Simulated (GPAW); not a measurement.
# Mn2B (I4/mcm) in GPAW: band structure with LDA

Aim: the band structure of Mn2B with LDA.

Program: GPAW 26.7.0. These are calculated values, not measurements. Logs are shortened: lines on timing, memory, paths and dates and some standing lists are left out, and cuts for length are marked. The log counts tension as positive stress, the text compression.

## (1) The structure

The structure is tetragonal, space group I4/mcm (No. 140). The conventional cell has a = 5.148 Å, b = 5.148 Å, c = 4.208 Å, α = 90.00°, β = 90.00°, γ = 90.00°. Mn (site symmetry m2m) is surrounded by 4 B at 2.20 Å and 3 Mn at 2.37 to 2.46 Å. B (site symmetry 422) is surrounded by 2 B at 2.10 Å and 8 Mn at 2.20 Å.

## (2) Band structure, LDA, collinear spin, ferromagnetic start

run.py reads:

```python
from ase import Atoms
from ase.dft.bandgap import bandgap
from ase.io import write
from ase.units import GPa
from gpaw import GPAW, PW

atoms = Atoms(['Mn', 'Mn', 'Mn', 'Mn', 'B', 'B'],
              cell=[[-2.574, 2.574, 2.104],
                    [2.574, -2.574, 2.104],
                    [2.574, 2.574, -2.104]],
              scaled_positions=[[0.837, 0.663, 0.5],
                                [0.337, 0.837, 0.174],
                                [0.163, 0.337, 0.5],
                                [0.663, 0.163, 0.826],
                                [0.75, 0.75, 0.0],
                                [0.25, 0.25, 0.0]],
              pbc=True)
atoms.set_initial_magnetic_moments([4.0, 4.0, 4.0, 4.0, 0.0, 0.0])

calc = GPAW(mode=PW(800),
            xc='LDA',
            kpts={'size': (6, 6, 6), 'gamma': True},
            occupations={'name': 'fermi-dirac', 'width': 0.05},
            nbands=58,
            convergence={'density': 1e-05, 'energy': 1e-05},
            maxiter=150,
            txt='gpaw.txt')
atoms.calc = calc
energy = atoms.get_potential_energy()
forces = atoms.get_forces()
stress = atoms.get_stress()
calc.write('gs.gpw')
write('result.traj', atoms)
print(f'Energy: {energy:.6f} eV')
print('Forces (eV/A):')
print(forces.round(4))
print('Stress (GPa):', (stress / GPa).round(3))
print('Moments:', calc.get_magnetic_moments().round(3))
print('Fermi level:', round(calc.get_fermi_level(), 4), 'eV')
print(f'Gap: {bandgap(calc)[0]:.4f} eV, direct: {bandgap(calc, direct=True)[0]:.4f} eV')

path = atoms.cell.bandpath('GXMGZPNZ1M,XP', npoints=60, eps=1e-4)
bs_calc = calc.fixed_density(kpts=path, symmetry='off', nbands=78,
                             convergence={'bands': 'CBM+6.0', 'eigenstates': 1e-6}, txt='bands.txt')
bs = bs_calc.band_structure()
bs.write('bs.json')
print(f'Gap on the path: {bandgap(bs_calc)[0]:.4f} eV')
```

Potentials or basis: the program's PAW data sets (release 1.2.1) made for this functional, pw.

Started as:

```console
$ OMP_NUM_THREADS=1 python run.py
```

gpaw.txt:

```text
__  _  _
 | _ |_)|_||  |
 |__||  | ||/\| - 26.7.0

Input parameters:
  mode=PW(ecut=800.0),
  convergence={'density': 1e-05, 'energy': 1e-05},
  kpts=MonkhorstPack(size=(6, 6, 6), gamma=True),
  maxiter=150,
  nbands=58,
  occupations=Occupations(name='fermi-dirac', width=0.05),
  xc=XC(name='LDA')

Diagonalizing LCAO Hamiltonian
Converting LCAO to pw mode

        B  Mn

        B  Mnn
            Mn

Atoms  # Å, Bohr magnetons
|   | symbol |        x |         y |        z |    initial magnetic moments |
|---|--------|----------|-----------|----------|-----------------------------|
| 0 |     Mn | 0.839124 |  1.734876 | 2.104000 | ( 0.0000,  0.0000,  4.0000) |
| 1 |     Mn | 1.734876 | -0.839124 | 2.104000 | ( 0.0000,  0.0000,  4.0000) |
| 2 |     Mn | 1.734876 |  0.839124 | 0.000000 | ( 0.0000,  0.0000,  4.0000) |
| 3 |     Mn | 0.839124 |  3.413124 | 0.000000 | ( 0.0000,  0.0000,  4.0000) |
| 4 |      B | 0.000000 |  0.000000 | 3.156000 | ( 0.0000,  0.0000,  0.0000) |
| 5 |      B | 0.000000 |  0.000000 | 1.052000 | ( 0.0000,  0.0000,  0.0000) |

Unit cell  # Å
| periodic |         x |         y |         z |  lengths |     angles |
|----------|-----------|-----------|-----------|----------|------------|
|      yes | -2.574000 |  2.574000 |  2.104000 | 4.204494 | 104.502197 |
|      yes |  2.574000 | -2.574000 |  2.104000 | 4.204494 | 104.502197 |
|      yes |  2.574000 |  2.574000 | -2.104000 | 4.204494 | 119.944821 |

Number of symmetries: 8
Symmetry operations  # r_c * U_cc + t_c -> r_c
|   | kind |            matrix            |
|---|------|------------------------------|
| 0 |  C4  |  1, 1, 1,  0, 0,-1, -1, 0, 0 |
| 1 |  E   |  1, 0, 0,  0, 1, 0,  0, 0, 1 |
| 2 |  C2  |  0, 1, 0,  1, 0, 0, -1,-1,-1 |
| 3 |  S4  |  0, 0, 1, -1,-1,-1,  0, 1, 0 |
| 4 |  C4  |  0, 0,-1,  1, 1, 1,  0,-1, 0 |
| 5 |  σ   |  0,-1, 0, -1, 0, 0,  1, 1, 1 |
| 6 |  i   | -1, 0, 0,  0,-1, 0,  0, 0,-1 |
| 7 |  S4  | -1,-1,-1,  0, 0, 1,  1, 0, 0 |

BZ-sampling:
  Number of BZ points: 216
  Number of IBZ points: 36

  Monkhorst-Pack size: [6, 6, 6]
  Monkhorst-Pack shift: [0.08333333333333333, 0.08333333333333333, 0.08333333333333333]

K-points  # in reciprocal-cell coordinates
|     |                                coordinates |     weight |
|-----|--------------------------------------------|------------|
|   0 | (  0.00000000,   0.00000000,   0.00000000) | 0.00462963 |
|   1 | (  0.16666667,  -0.16666667,   0.00000000) | 0.01851852 |
|   2 | (  0.16666667,  -0.16666667,   0.16666667) | 0.01851852 |
|   3 | (  0.16666667,   0.00000000,   0.00000000) | 0.03703704 |
|   4 | (  0.16666667,   0.16666667,  -0.16666667) | 0.00925926 |
|   5 | (  0.33333333,  -0.33333333,  -0.16666667) | 0.01851852 |
|   6 | (  0.33333333,  -0.33333333,   0.00000000) | 0.01851852 |
|   7 | (  0.33333333,  -0.33333333,   0.16666667) | 0.01851852 |
|   8 | (  0.33333333,  -0.33333333,   0.33333333) | 0.01851852 |
|   9 | (  0.33333333,  -0.16666667,  -0.16666667) | 0.03703704 |
| ... |                                            |            |
|  35 | (  0.50000000,   0.50000000,   0.50000000) | 0.00462963 |

Plane wave coefficients: 2893
Cutoff: 800.0 eV

Spin-components: 2 (collinear spins)
Bands:           58
Projectors:      34
Spin-degeneracy: 1
Datatype:        complex128

Parallelization:
  kpt:    1
  domain: 1
  band:   1

Density:
  Valence electrons: 66.0
  Components: 2
  Grid points: [28 28 28]
  Charge: 0.0  # |e|

Potential:
  Grid points: [28 28 28]

species:
  Mn:
    name:    Manganese
    Z:       25.0
    valence: 15
    core:    10
    charge:  0.0  # [|e|]
    compensation charges:
      type: gauss
      rc: 0.38  # [Å]
      lmax: 2
    cutoffs:
      filter: 2.14  # [Å]
      core: 0.86  # [Å]
    projectors
    | kind |    occ | energy [eV] | rcut [Å] |
    |------|--------|-------------|----------|
    |   3s |  2.000 |     -85.387 |    1.275 |
    |   4s |  2.000 |      -5.282 |    1.275 |
    |   3p |  6.000 |     -54.493 |    1.281 |
    |   4p |  0.000 |      -1.471 |    1.281 |
    |   3d |  5.000 |      -7.009 |    1.138 |
    |    d |        |      20.203 |    1.138 |

    Using partial waves for Mn as LCAO basis

  B:
    name:    Boron
    Z:       5.0
    valence: 3
    core:    2
    charge:  0.0  # [|e|]
    compensation charges:
      type: gauss
      rc: 0.20  # [Å]
      lmax: 2
    cutoffs:
      filter: 1.14  # [Å]
      core: 1.42  # [Å]
    projectors
    | kind |    occ | energy [eV] | rcut [Å] |
    |------|--------|-------------|----------|
    |   2s |  2.000 |      -9.383 |    0.635 |
    |   2p |  1.000 |      -3.714 |    0.635 |
    |    s |        |      17.828 |    0.635 |
    |    p |        |      23.498 |    0.635 |
    |    d |        |       0.000 |    0.635 |

    Using partial waves for B as LCAO basis

Reference energy: -127147.116464  # eV

eigensolver:
  PPCG
  Converge bands: occupied
  niter=2

density mixing:
  MSR1-Mixer
  Pratt-step length: 0.05
  Maximum mixing coefficient: 0.75
  Old densities: 10
  SVD Regularization: 0.005
  Good broyden scale: 1.0
  Trust region scale: 1.0
  Backstep threshold: 4.0
  History deletion threshold: 6.0
  Fourier metric: weight=20.0, sigma=0.015

occupation numbers:
  Fermi-Dirac:
    width: 0.0500  # eV

poisson solver:
  ecut: 6400.0  # eV

xc functional:
  name: None

convergence criteria:
- Maximum integral of absolute [dens]ity change: 1e-05 electrons / valence electron
- Maximum [total energy] change in last 3 cyles: 1e-05 eV / valence electron
- Maximum integral of absolute [eigenst]ate change: 4e-08 eV^2 / valence electron
maximum number of iterations: 150

SCF iterations
|iter     | |      energy | eigst |  dens |  magmom |
|---------|-|-------------|-------|-------|---------|
|iter:   1| |  -58.150267 | +0.51 |       | +16.0305|
|iter:   2| |  -58.009064 | -1.57 | -0.82 | +15.6714|
|iter:   3| |  -59.663726 | -1.53 | -0.85 | +10.8559|
|iter:   4| |  -59.683133 | -1.84 | -1.13 | +10.0665|
|iter:   5| |  -60.151949 | -2.26 | -1.16 |  +6.6614|
|iter:   6| |  -60.507583 | -2.59 | -1.51 |  +3.5078|
|iter:   7| |  -60.665595 | -2.86 | -1.59 |  +1.8161|
|iter:   8| |  -60.779526 | -2.74 | -1.75 |  -0.2578|
|iter:   9| |  -60.813307 | -3.39 | -1.94 |  +0.5663|
|iter:  10| |  -60.823894 | -3.71 | -2.19 |  +0.1924|
|iter:  11| |  -60.824553 | -4.67 | -2.73 |  +0.0024|
|iter:  12| |  -60.824607 | -6.26 | -3.39 |  +0.0046|
|iter:  13| |  -60.824615c| -7.07 | -3.94 |  +0.0006|
|iter:  14| |  -60.824618c| -7.79c| -4.49 |  +0.0004|
|iter:  15| |  -60.824618c| -8.05c| -5.00 |  +0.0003|
|iter:  16| |  -60.824618c| -8.76c| -5.54c|  -0.0000|

Converged in 16 steps
Energy contributions relative to reference atoms: (reference = -127147.116464)

Energy contributions:
  Kinetic:         -18.317778
  Coulomb:          12.450620
  Zero:              0.802605
  External:          0.000000
  Xc:              -55.737329
  Entropy:          -0.045472
  Spinorbit:         0.000000
  ----------------------------
  Free energy:     -60.847354
  Extrapolated:    -60.824618

dipole moment: (-7.938207, -7.938207, 6.488732)  # |e|*Ang

Total magnetic moment: (0.000000, 0.000000, -0.000015)

Local magnetic moments
|        x |        y |         z |
|----------|----------|-----------|
| 0.000000 | 0.000000 | -0.000007 |  # Mn   0
| 0.000000 | 0.000000 | -0.000007 |  # Mn   1
| 0.000000 | 0.000000 | -0.000007 |  # Mn   2
| 0.000000 | 0.000000 | -0.000007 |  # Mn   3
| 0.000000 | 0.000000 | -0.000000 |  # B    4
| 0.000000 | 0.000000 | -0.000000 |  # B    5

Fermi level: 10.565
Eigenvalues  # (at kpt = [0.000, 0.000, 0.000])
| band index |      eig [eV] | occ [0-1] |      eig [eV] | occ [0-1] |
|------------|---------------|-----------|---------------|-----------|
|          0 |       -68.207 |     1.000 |       -68.207 |     1.000 |
|        ... |               |           |               |           |
|         25 |         7.612 |     1.000 |         7.612 |     1.000 |
|         26 |         7.612 |     1.000 |         7.612 |     1.000 |
|         27 |         8.065 |     1.000 |         8.065 |     1.000 |
|         28 |         9.363 |     1.000 |         9.363 |     1.000 |
|         29 |         9.603 |     1.000 |         9.603 |     1.000 |
|         30 |         9.666 |     1.000 |         9.666 |     1.000 |
[... 8 lines left out ...]
|         39 |        13.385 |     0.000 |        13.385 |     0.000 |
|         40 |        14.768 |     0.000 |        14.768 |     0.000 |
|        ... |               |           |               |           |
|         57 |        33.319 |     0.000 |        34.189 |     0.000 |

No gap
No difference between direct/indirect transitions

Forces  # eV/Ang
|        x |        y |        z |
|----------|----------|----------|
| -0.18338 |  0.18338 |  0.00000 |  # Mn   0
|  0.18338 |  0.18338 |  0.00000 |  # Mn   1
|  0.18338 | -0.18338 |  0.00000 |  # Mn   2
| -0.18338 | -0.18338 | -0.00000 |  # Mn   3
|  0.00000 |  0.00000 |  0.00000 |  # B    4
|  0.00000 |  0.00000 | -0.00000 |  # B    5

Stress tensor  # eV/Ang^3
|        x |         y |         z |
|----------|-----------|-----------|
| 0.201285 |  0.000000 |  0.000000 |
| 0.000000 |  0.201285 | -0.000000 |
| 0.000000 | -0.000000 |  0.190957 |

# Writing to gs.gpw (mode='')
```

Wall time 11 min (1 thread of Arm Neoverse V2, shared host); peak memory 0.96 GiB.

Results:

- Free energy: -60.8474 eV
- Pressure: -31.7 GPa
- Largest force: 0.259 eV/Å
- Band gap along the path: none (metal or under the smearing width)
- Net moment: 0.00 μB per cell

Forces in eV/Å, atoms in the order of the input:
```
Mn  -0.183  0.183  0.000
Mn   0.183  0.183  0.000
Mn   0.183 -0.183  0.000
Mn  -0.183 -0.183  0.000
B    0.000  0.000  0.000
B    0.000  0.000  0.000
```

Levels at the corners of the path, in eV from the Fermi level:
Spin up:
```csv
point,band 31,band 32,band 33,band 34,band 35,band 36
Γ,-0.90,-0.56,-0.56,0.02,0.41,0.41
X,-0.95,-0.49,-0.44,-0.13,0.55,0.78
M,-1.11,-0.85,-0.41,-0.41,0.40,0.87
Γ,-0.90,-0.56,-0.56,0.02,0.41,0.41
Z,-0.97,-0.68,-0.68,-0.47,0.10,0.92
P,-0.39,-0.39,0.02,0.02,0.53,0.53
N,-0.55,-0.55,0.30,0.30,0.46,0.46
Z1,-0.97,-0.68,-0.68,-0.47,0.10,0.92
M,-1.11,-0.85,-0.41,-0.41,0.40,0.87
X,-0.95,-0.49,-0.44,-0.13,0.55,0.78
P,-0.39,-0.39,0.02,0.02,0.53,0.53
```
Spin down:
```tsv
point	band 31	band 32	band 33	band 34	band 35	band 36
Γ	-0.90	-0.56	-0.56	0.02	0.41	0.41
X	-0.95	-0.49	-0.44	-0.13	0.55	0.78
M	-1.11	-0.85	-0.41	-0.41	0.40	0.87
Γ	-0.90	-0.56	-0.56	0.02	0.41	0.41
Z	-0.97	-0.68	-0.68	-0.47	0.10	0.92
P	-0.39	-0.39	0.02	0.02	0.53	0.53
N	-0.55	-0.55	0.30	0.30	0.46	0.46
Z1	-0.97	-0.68	-0.68	-0.47	0.10	0.92
M	-1.11	-0.85	-0.41	-0.41	0.40	0.87
X	-0.95	-0.49	-0.44	-0.13	0.55	0.78
P	-0.39	-0.39	0.02	0.02	0.53	0.53
```

Caveat: the starting moments collapsed, and a magnetic state may lie lower; the pressure on the cell as given is tens of GPa.
